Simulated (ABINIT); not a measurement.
# SnIr (P6_3/mmc) in ABINIT: reference runs

Aim: a first look at SnIr with PBE, on the cell as given.

Program: ABINIT 10.8.3 (patched build). These are calculated values, not measurements. Logs are shortened: lines on timing, memory, paths and dates and some standing lists are left out, and cuts for length are marked. The log counts tension as positive stress, the text compression.

**1. The structure**

It takes space group P6_3/mmc (No. 194, hexagonal). The conventional cell has a = 3.980 Å, b = 3.980 Å, c = 5.556 Å, α = 90.00°, β = 90.00°, γ = 120.00°. Ir (site symmetry -3m) is surrounded by 6 Sn at 2.69 Å and 2 Ir at 2.78 Å. Sn (site symmetry -6m2) has 6 Ir at 2.69 Å as nearest neighbours.

**2. Single point, PBE**

Input file run.abi:

```
# Pseudopotentials
pp_dirpath "./"
pseudos "Ir.GGA_PBE-JTH.xml, Sn.GGA_PBE-JTH.xml"

# Structure
acell 3*1.0
rprim
     7.5211099760     0.0000000000     0.0000000000
    -3.7605549880     6.5134723040     0.0000000000
     0.0000000000     0.0000000000    10.4993183484
ntypat 2
znucl 77 50
natom 4
typat 1 1 2 2
xred
     0.0000000000     0.0000000000     0.5000000000
     0.0000000000     0.0000000000     0.0000000000
     0.6666666667     0.3333333333     0.7500000000
     0.3333333333     0.6666666667     0.2500000000

# Plane-wave basis
ecut 22.0
pawecutdg 44.0
pawxcdev 0

# k points
kptopt 1
ngkpt 8 8 5
nshiftk 1
shiftk 0.0 0.0 0.0

# Exchange and correlation
ixc 11

# Bands and occupations
nband 35
occopt 3
tsmear 0.00183747

# SCF cycle
nstep 100
tolvrs 1.0e-9

# Output
iomode 3
prtwf 0
prtden 0
prteig 0
prtebands 0
```

Potentials or basis: JTH PAW PBE v2.0.

Launch:

```
> abinit run.abi > log 2>&1
```

run.abo:

```text
.Version 10.8.3 of ABINIT
 Symmetries : space group P6_3/m m c (#194); Bravais hP (primitive hexag.)
================================================================================
 Values of the parameters that define the memory need of the present run
     intxc =       0    ionmov =       0      iscf =      17    lmnmax =      18
     lnmax =       6     mgfft =      48  mpssoang =       3    mqgrid =    3136
     natom =       4  nloc_mem =       2    nspden =       1   nspinor =       1
    nsppol =       1      nsym =      24    n1xccc =       1    ntypat =       2
    occopt =       3   xclevel =       2
       mpw =        2547          nfft =       49152          nkpt =          30
 PAW method is used; the additional fine FFT grid is defined by:
   mgfftf=        64    nfftf =    147456
================================================================================
================================================================================

--------------------------------------------------------------------------------
------------- Echo of variables that govern the present computation ------------
--------------------------------------------------------------------------------
 -outvars: echo values of preprocessed input variables --------
            acell      1.0000000000E+00  1.0000000000E+00  1.0000000000E+00 Bohr
              amu      1.92220000E+02  1.18710000E+02
             ecut      2.20000000E+01 Hartree
              ixc          11
         kptrlatt        8    0    0      0    8    0      0    0    5
          kptrlen      5.24965917E+01
            natom           4
            nband          35
            ngfft          32      32      48
          ngfftdg          48      48      64
             nkpt          30
            nstep         100
             nsym          24
           ntypat           2
           occopt           3
        pawecutdg      4.40000000E+01 Hartree
         pawxcdev           0
           prtden           0
        prtebands           0
           prteig           0
            prtwf           0
            rprim      7.5211099760E+00  0.0000000000E+00  0.0000000000E+00
                      -3.7605549880E+00  6.5134723040E+00  0.0000000000E+00
                       0.0000000000E+00  0.0000000000E+00  1.0499318348E+01
          spgroup         194
           tolvrs      1.00000000E-09
           tsmear      1.83747000E-03 Hartree
            typat      1  1  2  2
           useylm           1
           xangst      0.0000000000E+00  0.0000000000E+00  2.7779999981E+00
                       0.0000000000E+00  0.0000000000E+00  0.0000000000E+00
                       1.9899999986E+00  1.1489270349E+00  4.1669999972E+00
                       1.1115814739E-16  2.2978540699E+00  1.3889999991E+00
            xcart      0.0000000000E+00  0.0000000000E+00  5.2496591742E+00
                       0.0000000000E+00  0.0000000000E+00  0.0000000000E+00
                       3.7605549880E+00  2.1711574347E+00  7.8744887613E+00
                       2.1005845522E-16  4.3423148693E+00  2.6248295871E+00
             xred      0.0000000000E+00  0.0000000000E+00  5.0000000000E-01
                       0.0000000000E+00  0.0000000000E+00  0.0000000000E+00
                       6.6666666667E-01  3.3333333333E-01  7.5000000000E-01
                       3.3333333333E-01  6.6666666667E-01  2.5000000000E-01
            znucl       77.00000   50.00000

================================================================================

 chkinp: Checking input parameters for consistency.

================================================================================
== DATASET  1 ==================================================================

--- !DatasetInfo
iteration_state: {dtset: 1, }
dimensions: {natom: 4, nkpt: 30, mband: 35, nsppol: 1, nspinor: 1, nspden: 1, mpw: 2547, }
cutoff_energies: {ecut:  22.0, pawecutdg:  44.0, }
electrons: {nelect:   5.80000000E+01, charge:   0.00000000E+00, occopt:   3.00000000E+00, tsmear:   1.83747000E-03, }
meta: {optdriver: 0, ionmov: 0, optcell: 0, iscf: 17, paral_kgb: 0, }
...

 Exchange-correlation functional for the present dataset will be:
  GGA: Perdew-Burke-Ernzerhof functional - ixc=11
  J.P.Perdew, K.Burke, M.Ernzerhof, PRL 77, 3865 (1996)

 Real(R)+Recip(G) space primitive vectors, cartesian coordinates (Bohr,Bohr^-1):
 R(1)=  7.5211100  0.0000000  0.0000000  G(1)=  0.1329591  0.0767640  0.0000000
 R(2)= -3.7605550  6.5134723  0.0000000  G(2)=  0.0000000  0.1535279  0.0000000
 R(3)=  0.0000000  0.0000000 10.4993183  G(3)=  0.0000000  0.0000000  0.0952443
[... 92 lines left out ...]
- [ -5.01216353E-28,  -1.28152847E-27,   2.75493122E-31, ]
- [  3.58011681E-28,   1.19884921E-27,  -2.25403463E-31, ]
force_length_stats: {min:   8.26792599E-29, max:   1.37605709E-27, mean:   6.98144953E-28, }
...

 Integrated electronic density in atomic spheres:
 ------------------------------------------------
 Atom  Sphere_radius  Integrated_density
    1        2.51066         13.64732166
    2        2.51066         13.64732166
    3        2.51086         12.09576865
    4        2.51086         12.09576865

================================================================================

 ----iterations are completed or convergence reached----

 Mean square residual over all n,k,spin=   60.959E-07; max=  14.321E-04
 reduced coordinates (array xred) for    4 atoms
       0.000000000000      0.000000000000      0.500000000000
       0.000000000000      0.000000000000      0.000000000000
       0.666666666667      0.333333333333      0.750000000000
       0.333333333333      0.666666666667      0.250000000000
 rms dE/dt=  2.9822E-27; max dE/dt=  6.4623E-27; dE/dt below (all hartree)
    1       0.000000000000      0.000000000000      0.000000000000
    2       0.000000000000      0.000000000000      0.000000000000
    3       0.000000000000      0.000000000000     -0.000000000000
    4      -0.000000000000     -0.000000000000      0.000000000000

 cartesian coordinates (angstrom) at end:
    1      0.00000000000000     0.00000000000000     2.77799999810987
    2      0.00000000000000     0.00000000000000     0.00000000000000
    3      1.98999999864716     1.14892703492877     4.16699999716481
    4      0.00000000000000     2.29785406985755     1.38899999905494

 cartesian forces (hartree/bohr) at end:
    1      0.00000000000000     0.00000000000000    -0.00000000000000
    2      0.00000000000000     0.00000000000000    -0.00000000000000
    3     -0.00000000000000    -0.00000000000000     0.00000000000000
    4      0.00000000000000     0.00000000000000    -0.00000000000000
 frms,max,avg= 5.3794491E-28 1.2815285E-27   0.000E+00  0.000E+00  0.000E+00 h/b

 cartesian forces (eV/Angstrom) at end:
    1      0.00000000000000     0.00000000000000    -0.00000000000000
    2      0.00000000000000     0.00000000000000    -0.00000000000000
    3     -0.00000000000000    -0.00000000000000     0.00000000000000
    4      0.00000000000000     0.00000000000000    -0.00000000000000
 frms,max,avg= 2.7662239E-26 6.5898843E-26   0.000E+00  0.000E+00  0.000E+00 e/A
 length scales=  1.000000000000  1.000000000000  1.000000000000 bohr
              =  0.529177210544  0.529177210544  0.529177210544 angstroms
 Fermi (or HOMO) energy (hartree) =   0.35823   Average Vxc (hartree)=  -0.42777
 Eigenvalues (hartree) for nkpt=  30  k points:
 kpt#   1, nband= 35, wtk=  0.00313, kpt=  0.0000  0.0000  0.0000 (reduced coord)
  -1.42844   -1.41901   -1.41901   -1.41776   -1.41776   -1.41599   -0.42018   -0.42018
  -0.41749   -0.41749   -0.41745   -0.41724   -0.41640   -0.41640   -0.41616   -0.41616
  -0.05207    0.12782    0.14064    0.19924    0.19960    0.19960    0.25392    0.25392
   0.28785    0.28785    0.34291    0.34291    0.46224    0.46224    0.46490    0.53481
   0.55087    0.62294    0.62880
      occupation numbers for kpt#   1
   2.00000    2.00000    2.00000    2.00000    2.00000    2.00000    2.00000    2.00000
   2.00000    2.00000    2.00000    2.00000    2.00000    2.00000    2.00000    2.00000
   2.00000    2.00000    2.00000    2.00000    2.00000    2.00000    2.00000    2.00000
   2.00000    2.00000    1.99952    1.99952    0.00000    0.00000    0.00000    0.00000
   0.00000    0.00000    0.00000
 prteigrs : prtvol=0 or 1, do not print more k-points.

--- !EnergyTerms
iteration_state     : {dtset: 1, }
comment             : Components of total free energy in Hartree
kinetic             :  4.31598437493110E+01
hartree             :  6.99981877465238E+01
xc                  : -2.09532347719456E+01
Ewald energy        : -2.34037641239000E+02
psp_core            :  1.37073440432777E+01
local_psp           : -2.11681914723303E+02
PAW spherical_terms :  4.62574383283812E+01
internal            : -2.93549976866755E+02
'-kT*entropy'       : -4.56288243282867E-04
total_energy        : -2.93550433154998E+02
total_energy_eV     : -7.98791421925569E+03
...

--- !EnergyTermsDC
iteration_state     : {dtset: 1, }
comment             : '"Double-counting" decomposition of free energy'
band_energy         : -1.94665356701716E+01
Ewald energy        : -2.34037641239000E+02
psp_core            :  1.37073440432777E+01
xc_dc               : -7.29857178630373E+01
PAW spherical_terms :  1.92325833305034E+01
internal            : -2.93549967398428E+02
'-kT*entropy'       : -4.56288243282867E-04
total_energy_dc     : -2.93550423686672E+02
total_energy_dc_eV  : -7.98791396160939E+03
...

--- !EnergyTermsWithPAWCore
iteration_state     : {dtset: 1, }
comment             : 'Components of total free energy, including PAW core contributions'
Total energy        : -4.80104834600460E+04
Total energy DC     : -4.80104834505776E+04
Total energy (eV)   : -1.30643180928759E+06
Total energy DC (eV): -1.30643180902995E+06
...

 Cartesian components of stress tensor (hartree/bohr^3)
  sigma(1 1)= -2.30769554E-04  sigma(3 2)=  0.00000000E+00
  sigma(2 2)= -2.30769556E-04  sigma(3 1)=  0.00000000E+00
  sigma(3 3)= -3.20899120E-04  sigma(2 1)=  0.00000000E+00

-Cartesian components of stress tensor (GPa)         [Pressure=  7.6734E+00 GPa]
- sigma(1 1)= -6.78947470E+00  sigma(3 2)=  0.00000000E+00
- sigma(2 2)= -6.78947473E+00  sigma(3 1)=  0.00000000E+00
- sigma(3 3)= -9.44117808E+00  sigma(2 1)=  0.00000000E+00

== END DATASET(S) ==============================================================
================================================================================

 -outvars: echo values of variables after computation  --------
            acell      1.0000000000E+00  1.0000000000E+00  1.0000000000E+00 Bohr
           etotal     -2.9355042369E+02
            fcart      7.1602336138E-29  4.1339628043E-29 -2.5044829231E-32
                       7.1602336138E-29  4.1339628043E-29 -2.5044829231E-32
                      -5.0121635296E-28 -1.2815284693E-27  2.7549312154E-31
                       3.5801168069E-28  1.1988492132E-27 -2.2540346308E-31
            rprim      7.5211099760E+00  0.0000000000E+00  0.0000000000E+00
                      -3.7605549880E+00  6.5134723040E+00  0.0000000000E+00
                       0.0000000000E+00  0.0000000000E+00  1.0499318348E+01
           strten     -2.3076955448E-04 -2.3076955552E-04 -3.2089912043E-04
                       0.0000000000E+00  0.0000000000E+00  0.0000000000E+00
           xangst      0.0000000000E+00  0.0000000000E+00  2.7779999981E+00
                       0.0000000000E+00  0.0000000000E+00  0.0000000000E+00
                       1.9899999986E+00  1.1489270349E+00  4.1669999972E+00
                       1.1115814739E-16  2.2978540699E+00  1.3889999991E+00
             xred      0.0000000000E+00  0.0000000000E+00  5.0000000000E-01
                       0.0000000000E+00  0.0000000000E+00  0.0000000000E+00
                       6.6666666667E-01  3.3333333333E-01  7.5000000000E-01
                       3.3333333333E-01  6.6666666667E-01  2.5000000000E-01
 Calculation completed.
```

Wall time 1.9 min (1 thread of Arm Neoverse V2, shared host); peak memory 0.19 GiB.

What came out:

| Property | Result |
| --- | --- |
| Free energy | -7987.9140 eV |
| Pressure | 7.7 GPa |
| Band gap on the k mesh | none (metal or under the smearing width) |
| Valence electrons inside the program's atomic spheres | Ir 13.65; Sn 12.10 |
